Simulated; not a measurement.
Something may be wrong with this calculation of Ti2AlC.

input.yaml

```yaml
crystal:
  lattice:
    - [3.0574483753, 0.0, 0.0]
    - [-1.5287241877, 2.6478279638, 0.0]
    - [0.0, 0.0, 13.68598019]
  atoms:
    - { symbol: Ti, position: [0.3333333333, 0.6666666667, 0.41598689] }
    - { symbol: Ti, position: [0.6666666667, 0.3333333333, 0.91598689] }
    - { symbol: Ti, position: [0.6666666667, 0.3333333333, 0.58401311] }
    - { symbol: Ti, position: [0.3333333333, 0.6666666667, 0.08401311] }
    - { symbol: Al, position: [0.6666666667, 0.3333333333, 0.25] }
    - { symbol: Al, position: [0.3333333333, 0.6666666667, 0.75] }
    - { symbol: C, position: [0.0, 0.0, 0.5] }
    - { symbol: C, position: [0.0, 0.0, 0.0] }
hamiltonian:
  xc: lda
  pseudopotentials: { kind: paw }
kpoints:
  mp_grid: { grid: [10, 10, 2] }
scf:
  occupations: { method: fermi_dirac, width: 0.05 }
  max_iter: 100
output:
  forces: true
  stress: true
  eigenvalues: true
relax:
  f_tol: 0.01
  max_steps: 40
  cell: { stress_tol: 0.05 }
basis:
  ENCUT: 400
```

Potentials or basis: built-in PAW.

Launch:

```console
$ dft run input.yaml --threads 4 --pin off --max-ram 11264MiB --backend cpu --events-out ev --progress --plain --runs-dir out
```

Output:

```text
Error: YAML parse error: error: line 32 column 3: unknown field `ENCUT`, expected one of ecutwfc, ecutrho_ratio, smooth_cutoff_half_width, xc_grid, low_memory, fft_grid_basis, precision, gaussian, splines
  --> <input>:32:3
   |
30 |   cell: { stress_tol: 0.05 }
31 | basis:
32 |   ENCUT: 400
   |   ^ unknown field `ENCUT`, expected one of ecutwfc, ecutrho_ratio, smooth_cutoff_half_width, xc_grid, low_memory, fft_grid_basis, precision, gaussian, splines
```

Task: What happened, and what is wrong with the input?

Result: The input was rejected before any iteration. The input holds a flaw that was put in on purpose: a keyword of another program (basis.ENCUT = 400).
